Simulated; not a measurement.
The geometry is COD entry 1539824, unchecked; take it as a test cell. The listed cell was then made from it by scaling, straining or moving an atom.

ScCuO₂: DFT, PBEsol, all-electron PAW with datasets made for the crystal, scalar-relativistic. What sets it apart from a plain run of this crystal: zz strain of -1 %.

Command: `dft run input.yaml --threads 1 --pin off --max-ram 4096MiB --backend cpu --events-out ev --progress --plain --runs-dir out` The run took 72 s on 1 thread of Arm Neoverse V2, on a shared host, peak memory 1.8 GiB.

```yaml
crystal:
  lattice:
    - [1.6077489855, 0.9282343096, 5.6393667]
    - [-1.6077489855, 0.9282343096, 5.6393667]
    - [0.0, -1.8564686191, 5.6393667]
  atoms:
    - { symbol: Sc, position: [0.5, 0.5, 0.5] }
    - { symbol: Cu, position: [0.0, 0.0, 0.0] }
    - { symbol: O, position: [0.1052, 0.1052, 0.1052] }
    - { symbol: O, position: [0.8948, 0.8948, 0.8948] }
kpoints:
  mp_grid: { grid: [12, 12, 12] }
scf:
  occupations: { method: fermi_dirac, width: 0.05 }
hamiltonian:
  xc: pbesol
  pseudopotentials: { kind: all_electron, datasets: crystal }
output:
  forces: true
  stress: true
  eigenvalues: true
  efg: { contact_densities: true }
```

Output (standing set-up lines are left out):

```
basis.fft_grid_basis auto: the FFT boxes are laid along the combinations [[1, 0, -1], [0, 1, -1], [0, 0, 1]] of the cell's own vectors, 3.215, 3.215 and 5.937 Å long. The dense box has 25×25×45 points. Along the cell's own vectors, as sized, it would have 45×45×45, 3.24 times as many. Of the 12 symmetry operations that the crystal satisfies within crystal.symmetry.tolerance (time reversal apart; of a slab, those that keep its plane) the dense box along the cell's own vectors carries 12, and the one as laid loses 8 of those. basis.fft_grid_basis: typed keeps the cell's own vectors: state it where this run's energies or levels are differenced outside the engine with another run's, or held beside a run that keeps those vectors.
hamiltonian.pseudopotentials.datasets: crystal makes datasets for this crystal and solves the spheres of its atoms anew in each pass: cutoff 540.0 eV, the density's 2160.0 eV; for an error of 0.50 meV an atom under PBE, 2.0 meV for the cell; an energy difference from a run of another recipe may be off by several times the error for the cell, under r2SCAN by more, where some 0.1 meV an atom stays at smaller errors; O in spheres of 0.810 Å, 6 of its electrons in bands; Sc in spheres of 1.064 Å, 11 of its electrons in bands; Cu in spheres of 0.968 Å, 19 of its electrons in bands
Crystal: 4 atoms, lattice volume = 50.496 Å³
Basis set: ecut = 540 eV, 1425 PW (Γ), FFT grids on a1−a3, a2−a3, a3, exchange–correlation on 50×50×90 points (8 copies of the dense FFT grid, shifted against one another)
PAW one-centre angular grid: Cu, 590 points (default); XC on its mesh's 1809 points in the sphere
PAW one-centre angular grid: O, 110 points (default); XC on its mesh's 1875 points in the sphere
iter 1 solved again at ethr=1.00e-1 eV; its pass at ethr=1.00e-1 eV (dr2=4.49e1 eV) is discarded
SCF iter   1: F=—  HF=-69862.815397 eV  |F-HF|=—  |Δ(HF+E_count)|=         —  Δρ=2.96e-1  dr2=4.67e1  ethr=1.00e-1  ⟨swp⟩=2.0  Hψ=23674  notcnv=0
preconditioner: auto → Kerker (q_TF=auto, 2.646 Å⁻¹)  [metal: Δε(μ)=0.007 eV  Ē_g=9.892 eV  σ=0.050 eV  W_gap=0.04  n_scr=16 (ndim 8)  ℏωp=26.6 eV  f_vac=0.000  D(μ)=3.79/eV (n_scr^D=36)]
SCF iter   2: F=—  HF=-69863.743414 eV  |F-HF|=—  |Δ(HF+E_count)|=   9.28e-1  Δρ=2.37e-1  dr2=1.61e1  ethr=1.00e-1  ⟨swp⟩=3.4  Hψ=12078  notcnv=0
preconditioner: auto → none  [insulator: Δε(μ)=3.766 eV  Ē_g=15.040 eV  σ=0.050 eV  W_gap=1.00  n_scr=16 (ndim 8)  ℏωp=29.6 eV  f_vac=0.000  D(μ)=0.00/eV (n_scr^D=0)  ε∞_Penn≈4.9]
SCF iter   3: F=—  HF=-69857.577682 eV  |F-HF|=—  |Δ(HF+E_count)|=    6.17e0  Δρ=7.98e-2  dr2=2.39e0  ethr=3.84e-2  ⟨swp⟩=3.3  Hψ=11867  notcnv=0  defer=24
SCF iter   4: F=—  HF=-69857.156483 eV  |F-HF|=—  |Δ(HF+E_count)|=   4.21e-1  Δρ=3.23e-2  dr2=3.99e-1  ethr=5.69e-3  ⟨swp⟩=3.8  Hψ=10842  notcnv=0  defer=62
SCF iter   5: F=—  HF=-69857.279388 eV  |F-HF|=—  |Δ(HF+E_count)|=   1.23e-1  Δρ=4.16e-2  dr2=9.95e-1  ethr=9.50e-4  ⟨swp⟩=4.7  Hψ=14369  notcnv=0  defer=12
SCF iter   6: F=—  HF=-69857.130325 eV  |F-HF|=—  |Δ(HF+E_count)|=   1.49e-1  Δρ=1.39e-2  dr2=8.99e-2  ethr=9.50e-4  ⟨swp⟩=4.2  Hψ=12213  notcnv=0  defer=4
SCF iter   7: F=—  HF=-69857.119294 eV  |F-HF|=—  |Δ(HF+E_count)|=   1.10e-2  Δρ=6.27e-3  dr2=2.34e-2  ethr=2.14e-4  ⟨swp⟩=2.3  Hψ=11359  notcnv=0  defer=9
iter 8 solved again at ethr=8.18e-7 eV; its pass at ethr=5.56e-5 eV (dr2=3.43e-4 eV) is discarded
SCF iter   8: F=—  HF=-69857.117486 eV  |F-HF|=—  |Δ(HF+E_count)|=   1.81e-3  Δρ=6.28e-4  dr2=3.26e-4  ethr=8.18e-7  ⟨swp⟩=2.9  Hψ=22099  notcnv=0  defer=4
SCF iter   9: F=—  HF=-69857.117439 eV  |F-HF|=—  |Δ(HF+E_count)|=   4.67e-5  Δρ=2.67e-4  dr2=5.38e-5  ethr=7.77e-7  ⟨swp⟩=2.5  Hψ=9010  notcnv=0  defer=9
SCF iter  10: F=—  HF=-69857.117441 eV  |F-HF|=—  |Δ(HF+E_count)|=   1.17e-6  Δρ=3.69e-5  dr2=9.58e-7  ethr=1.28e-7  ⟨swp⟩=3.6  Hψ=10449  notcnv=0  defer=7
SCF iter  11: F=-69857.117440 eV  HF=-69857.117440 eV  |F-HF|=8.76e-8  |Δ(HF+E_count)|=   8.58e-8  Δρ=1.02e-5  dr2=9.63e-8  ethr=2.28e-9  ⟨swp⟩=3.0  Hψ=9674  notcnv=0  defer=1
SCF 1 converged in 11 iterations: F = -69857.117439 eV  dr2 = 9.63e-8
  Residual-converged pass: ⟨swp⟩=4.5  Hψ=14609  notcnv=0  max |occ|·‖R‖ = 6.6e-6 eV (tolerance 6.7e-6 eV)  dr2=9.08e-8  dr2_onsite=1.70e-8  max |Δocc| = 2.8e-13
  greatest PAW one-centre occupation: 0.995 electrons in one spin orbital (limit 2), on the Cu atom at site 1 (counted from 0), in its partial waves of l = 1
SCF converged after 11 iterations
Free energy (F): -69857.117439 eV
Harris-Foulkes:  -69857.117439 eV  (|F-HF|=8.76e-8)
Internal energy: -69857.117439 eV  (E = F + TS)
E sigma→0 (E₀):  -69857.117439 eV
Past the cutoff: the bands carry plane waves up to 1.75 times it, of which those up to 1.5 times it add -0.000196 eV an atom, each by itself; the spheres take 0.000260 eV an atom off the energy for waves past 1.75 times it
By the cutoff:   a pressure is off by up to 0.008 GPa (1.2 times the spheres' own share and the shells' term, over an atom's volume, and 0.004 GPa: a bound that held against runs at twice the plane waves)
Past the cutoffs: a stress includes 0.0015 GPa for waves and charges beyond them, in addition to the slope of what the spheres take
In the spheres:  the bands' charges fall short by 8.2e-7 e at most (sound up to 1e-3)
Fermi energy:    10.786834 eV
--- Per-component energies (eV) ---
  The terms above E_closure are by the made datasets' own strengths, without shells solved beside the bands.
--- Forces (eV/Å), atoms counted from 1 ---
  atom   1  Sc     0.00000000     0.00000000     0.00000000
  atom   2  Cu     0.00000000     0.00000000    -0.00000000
  atom   3  O      0.00000000     0.00000000     0.97545247
  atom   4  O      0.00000000    -0.00000000    -0.97545247
  max |Σ_I F_I| component: 1.11e-16 eV/Å
--- Stress (GPa, compression-positive) ---
       -2.640338       0.000000       0.000000
        0.000000      -2.640338       0.000000
        0.000000       0.000000       3.002108
  P = ⅓ Tr σ = -0.7595 GPa (-7.595 kbar)
--- PAW observables at the nuclei: V_zz in 10²¹ V/m², potentials from the cell's mean, atoms counted from 1 ---
  atom   1  Sc V_zz =    +3.394672   η = 0.0000   by run symmetry: allowed
            electrostatic potential = -2367.777654 V   contact ρ = 48473.157487 e/Å³
  atom   2  Cu V_zz =    -6.933159   η = 0.0000   by run symmetry: allowed
            electrostatic potential = -3754.511546 V   contact ρ = 147325.165135 e/Å³
  atom   3  O  V_zz =    +3.960011   η = 0.0000   by run symmetry: allowed
            electrostatic potential = -622.598652 V   contact ρ = 2142.990205 e/Å³
  atom   4  O  V_zz =    +3.960011   η = 0.0000   by run symmetry: allowed
            electrostatic potential = -622.598652 V   contact ρ = 2142.990205 e/Å³
--- Band table (eV; the first three rows and the last of 189) ---
  k-point 0: bands = ["-101.2855", "-59.0448", "-58.7265", "-58.7265", "-38.9441", "-17.8282", "-17.4702", "-17.4702", "-9.0613", "-7.7675", "2.8204", "5.1257", "5.1257", "6.3994", "6.7241", "7.4206", "7.4206", "8.3375", "8.3375", "8.7614", "8.7614", "12.3400", "12.9523"]
  k-point 1: bands = ["-101.2854", "-59.0448", "-58.7268", "-58.7266", "-38.9399", "-17.8170", "-17.5153", "-17.4775", "-8.9934", "-7.7983", "2.9007", "4.9952", "5.1643", "6.5037", "6.6100", "7.3241", "7.4131", "8.3272", "8.3692", "8.7817", "8.7913", "12.4437", "12.9238"]
  k-point 2: bands = ["-101.2854", "-59.0447", "-58.7275", "-58.7268", "-38.9283", "-17.7870", "-17.6349", "-17.4974", "-8.8104", "-7.8814", "3.1238", "4.7666", "5.2705", "6.1694", "6.6651", "7.0832", "7.5336", "8.3139", "8.4500", "8.8523", "8.8705", "12.6817", "12.8708"]
  k-point 188: bands = ["-101.2855", "-59.0448", "-58.7265", "-58.7265", "-38.9441", "-17.8314", "-17.4702", "-17.4702", "-8.8315", "-8.0594", "4.1906", "4.5550", "5.4246", "5.4246", "6.5715", "6.5715", "6.7986", "8.3430", "8.3430", "9.4869", "9.4869", "12.9143", "12.9143"]
```
